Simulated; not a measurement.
Does relaxation matter for the field gradients of K₃Nb₃B₂O₁₂?

Start: a COD entry, atoms as given.

Space group P-62m (No. 189); a = 8.7790, c = 3.9830 Å, γ = 120.00°.

```
site  Wyckoff  site symmetry       x       y       z
   K       3g            m2m  0.4026  0.0000  0.5000
  Nb       3f            m2m  0.7532  0.0000  0.0000
   B       2c           -6..  0.6667  0.3333  0.0000
  O9       6j            m..  0.4998  0.3076  0.0000
 O15       3g            m2m  0.7390  0.0000  0.5000
 O18       3f            m2m  0.1807  0.0000  0.0000
```

One atom of each set is listed.

Method: Kohn–Sham DFT, PBE, plane waves and PAW, scalar-relativistic, 420 eV cutoff, Γ-centred 3×3×5 k-points, Fermi–Dirac smearing 0.02 eV.

The largest force at the start is 0.39 eV/Å. Relaxing the ions at fixed cell moves them by 0.079 Å at most (atom 12, O) and 0.043 Å rms. End positions:

K (0.4029, 0.0000, 0.5000)
Nb (0.7531, 0.0000, 0.0000)
B (0.6667, 0.3333, 0.0000)
O9 (0.5039, 0.3179, 0.0000)
O15 (0.7392, 0.0000, 0.5000)
O18 (0.1809, 0.0000, 0.0000)

| site | moved (Å) | first shell before | first shell after | V_zz before (10²¹ V/m²) | η before |
| --- | --- | --- | --- | --- | --- |
| K | 0.003 | 13 O at 2.79–3.11 Å | 13 O at 2.79–3.17 Å | 1.72 | 0.59 |
| Nb | 0.002 | 6 O at 1.94–2.01 Å | 6 O at 1.94–2.02 Å | 0.84 | 0.78 |
| B | 0.000 | 3 O at 1.37 Å | 3 O at 1.37 Å | 2.27 | 0.00 |
| O9 | 0.079 | 1 B at 1.37 Å, 1 Nb at 2.01 Å, angle 175° | 1 B at 1.37 Å, 1 Nb at 2.02 Å, angle 169° | 6.13 | 0.81 |
| O15 | 0.001 | 2 Nb at 2.00 Å, angle 173° | 2 Nb at 2.00 Å, angle 173° | 1.59 | 0.35 |
| O18 | 0.001 | 2 Nb at 1.94 Å, angle 150° | 2 Nb at 1.94 Å, angle 150° | 1.18 | 0.58 |

(1) How do the gradients change?

## Answers

(1) 

| site | V_zz after | η after | change of V_zz |
| --- | --- | --- | --- |
| K | 1.92 | 0.44 | +0.20 |
| Nb | 0.63 | 0.93 | – |
| B | 2.27 | 0.00 | 0.00 |
| O9 | 6.16 | 0.83 | +0.03 |
| O15 | 1.54 | 0.66 | -0.05 |
| O18 | 1.20 | 0.06 | +0.02 |

The largest change of V_zz along a kept axis is on K, from 1.72 to 1.92. The whole tensor moves most on Nb, by 1.38 along its most changed direction. In per cent, |V_zz| changes by +12 on K, 0 on B, -3 to +2 on O (all sites that start above 0.5, bar those whose gradient vanishes or changes sign or whose main axis turns by over 40°). Where |V_zz| stays above 0.1 and the axes keep their order, η moves most on O18, from 0.58 to 0.06. On Nb the largest principal value lies along another axis in the second run, so the two V_zz can't be compared directly.

At this cell the principal stresses reach 5 GPa in size with PBE, which can matter for small gradients. Without spin–orbit coupling (the program notes it for Nb) the gradients can shift by some per cent, and by up to a factor of two, as the program warns.

Time and hardware: of two timed runs behind this (inputs of 20 atoms), the shorter took 27 s of wall time and the longer 76 s, on one thread of Intel Xeon Platinum 8488C (Sapphire Rapids). Launch command: `dft run input.yaml --threads 1 --pin off --max-ram 2560MiB --backend cpu --events-out ev --progress --plain --runs-dir out`. The hosts were shared, and the program was a development build.
